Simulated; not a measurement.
**WN2: relaxation of cell and atoms with PBEsol+D3(BJ)**

Crystal: WN2.

```
W N
1.0
     1.44500    0.83427    5.46667
    -1.44500    0.83427    5.46667
     0.00000   -1.66854    5.46667
W N
1 2
Cartesian
  0.0000 0.0000 0.0000
  0.0000 0.0000 13.4972
  0.0000 0.0000 2.9028
```

```
Program             : unnamed code
Task                : relaxation of cell and atoms
Functional          : PBEsol
Dispersion          : D3(BJ)
Potentials or basis : built-in PAW
Cutoff              : 420 eV (not typed: the program's choice for these potentials)
k mesh              : 11 × 11 × 11
Occupations         : fermi-dirac, width 0.05 eV
Spin                : no spin polarisation
```

| Property | Result |
| --- | --- |
| Relaxed volume | 11.81 Å³/atom |
| Relaxed cell | a = 4.910 Å, b = 4.910 Å, c = 4.910 Å, α = 35.37°, β = 35.37°, γ = 35.37° |
| Space group after relaxing (to 0.05 Å) | R-3m (No. 166) |
| Energy gained by relaxing | 2680.1 meV/atom |
| Ionic steps | 16 |
| Pressure after relaxing | 0.0 GPa |
| Band gap on the k mesh | 0.03 eV, indirect (least direct gap 0.33 eV) |

Step by step:
```csv
step,energy change (eV),largest force (eV/Å),volume (Å³)
1,0.0000,0.2491,39.54
2,-0.5761,1.1452,34.84
3,-1.1274,1.9721,30.07
4,-1.7118,2.5494,26.94
5,-2.7525,2.5223,25.31
6,-3.7891,2.1414,24.25
7,-5.8598,3.1421,26.60
8,-7.4004,0.9455,28.67
9,-7.9333,1.1469,32.77
10,-8.0269,0.3290,34.07
11,-8.0400,0.0807,35.31
12,-8.0400,0.0550,35.61
13,-8.0401,0.0001,35.64
14,-8.0400,0.0004,35.64
15,-8.0411,0.0003,35.43
16,-8.0404,0.0003,35.43
```

Final structure:
```
CELL_PARAMETERS angstrom
1.49151 0.86112 4.59794
-1.49151 0.86112 4.59794
0.00000 -1.72225 4.59794
ATOMIC_POSITIONS crystal
W 0.00000 0.00000 0.00000
N 0.74184 0.74184 0.74184
N 0.25816 0.25816 0.25816
```

Levels at points of the mesh, in eV from the valence-band top:
```csv
k point,band 9,band 10,band 11,band 12,band 13,band 14,band 15,band 16
"(0.00, 0.00, 0.00)",-6.21,-0.35,-0.35,-0.31,0.03,0.03,3.38,7.66
```

Wall time 62 s on 2 threads of Arm Neoverse V1, on a shared host, peak memory 0.39 GiB.

Caveat: odd divisions of the mesh miss points on the zone boundary, where band edges often lie, so the gap on the mesh can be too wide; the plane-wave basis is chosen anew once the cell has moved, so the energies of steps on either side of that aren't comparable; the pressure holds a Pulay correction of +0.6 GPa for the finite cutoff; spin-orbit coupling is left out, which moves the levels of the heavy elements; the volume moved by -10 % from the deposited cell, more than functionals usually miss; the PAW data sets come from PBE, with cores solved anew for the run's functional, which leaves a small shift of forces and pressure. A k mesh can miss the band edges.
